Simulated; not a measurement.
CoO: how the energy converges with the cutoff

CoO, R3m, a = 3.204 Å, c = 7.699 Å. This isn't the usual stable structure of the compound. The program: r2SCAN, PAW, cutoff varied, Γ-centred 12×12×12 mesh on 4 atoms, Gaussian smearing 0.02 eV; collinear spin, largest moment 2.3 μB, opposite moments cancel in the cell. Single points at one geometry, the cutoff alone changed; ΔE is the energy at zero smearing over the run at 600 eV. The run at 150 eV ended in another magnetic state and is left out. The runs up to 460 eV lie under the cutoff recommended for these PAW datasets.

| cutoff (eV) | ΔE (meV/atom) |
| --- | --- |
| 200 | 13635.20 |
| 250 | 2735.17 |
| 300 | 487.09 |
| 350 | 66.92 |
| 380 | 21.65 |
| 460 | 4.74 |
| 500 | 2.81 |
| 520 | ? |

Q: Assume ΔE falls exponentially with the cutoff, fit y = ln ΔE against x, the cutoff in eV, to the other rows, and predict the missing value.

A: y = 9.520, 7.914, 6.188, 4.203, 3.075, 1.556, 1.033. Means x = 348.6, y = 4.7841; Σ(Δx)² = 70486, ΣΔxΔy = -2063; the slope is their ratio. y = 14.98 − 0.02926 x, a factor of ten per 79 eV. At 520 eV this gives ΔE = 0.79 meV/atom. The run gave 2.06, a ratio of 0.38. Between neighbouring rows the decay runs from a factor of ten per 58 eV to one per 176 eV, so one exponential is only a rough guide.

Timing: 10 of the runs behind this (r2SCAN single point; inputs of 4 atoms) needed 1.7 to 7.5 min of wall time each (median 2.9 min), on one thread of Intel Xeon Platinum 8259CL (Skylake/Cascade Lake) or Intel Xeon at 2.5 GHz (Skylake/Cascade Lake). The hosts were shared, so the times are rough. The program was a development build.
